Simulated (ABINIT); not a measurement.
Li2ZrN2 in ABINIT: tuning ranks

The system is Li2ZrN2.

```
Zr N Li
1.0
     3.27831    0.00000    0.00000
    -1.63915    2.83910    0.00000
     0.00000    0.00000    5.43381
Zr N Li
1 2 2
Direct
  0.98770 0.00561 0.99233
  0.32660 0.67256 0.21613
  0.66376 0.34260 0.77011
  0.33797 0.67368 0.61251
  0.65482 0.32537 0.39160
```

The cell comes from a database or a generator and needn't be the stable form of this composition.

The cell isn't the ideal one: atoms moved at random, drawn with an rms of 0.05 Å.

```yaml
Program: ABINIT 10.8.3 (patched build)
Task: single point
Functional: PBE
Potentials_or_basis: JTH PAW PBE v2.0
Cutoff: 707 eV
k_mesh: 8 × 8 × 4
Occupations: fermi-dirac, width 0.05 eV
Spin: no spin polarisation
```

These are the settings of the first run; the series varies ranks, with any setting tied to it.

Hardware: Arm Neoverse N1.

Problem. The values tried are 1 ranks over k points, 2 ranks over k points, 4 ranks over k points, 8 ranks over k points, 12 ranks over k points, 16 ranks over k points, 24 ranks over k points, 32 ranks over k points, 48 ranks over k points, 2 ranks over bands, 4 ranks over bands, 8 ranks over bands. Which gives the shortest run?

Solution. Fastest here: 48 ranks over k points (15 s); slowest of those that converged: 1 ranks over k points (330 s). These are single runs, one after another on one machine, so differences under about a fifth mean little.

```
                 ranks  energy less the last converged row (meV/atom)  SCF cycles  wall time (s)
 1 ranks over k points                                           0.00          14            330
 2 ranks over k points                                           0.00          14            170
 4 ranks over k points                                           0.00          14             87
 8 ranks over k points                                           0.00          14             48
12 ranks over k points                                           0.00          14             34
16 ranks over k points                                           0.00          14             29
24 ranks over k points                                           0.00          14             22
32 ranks over k points                                           0.00          14             20
48 ranks over k points                                           0.00          14             15
    2 ranks over bands                                           0.00          15            210
    4 ranks over bands                                           0.00          13            110
    8 ranks over bands                                           0.00          12             76
```
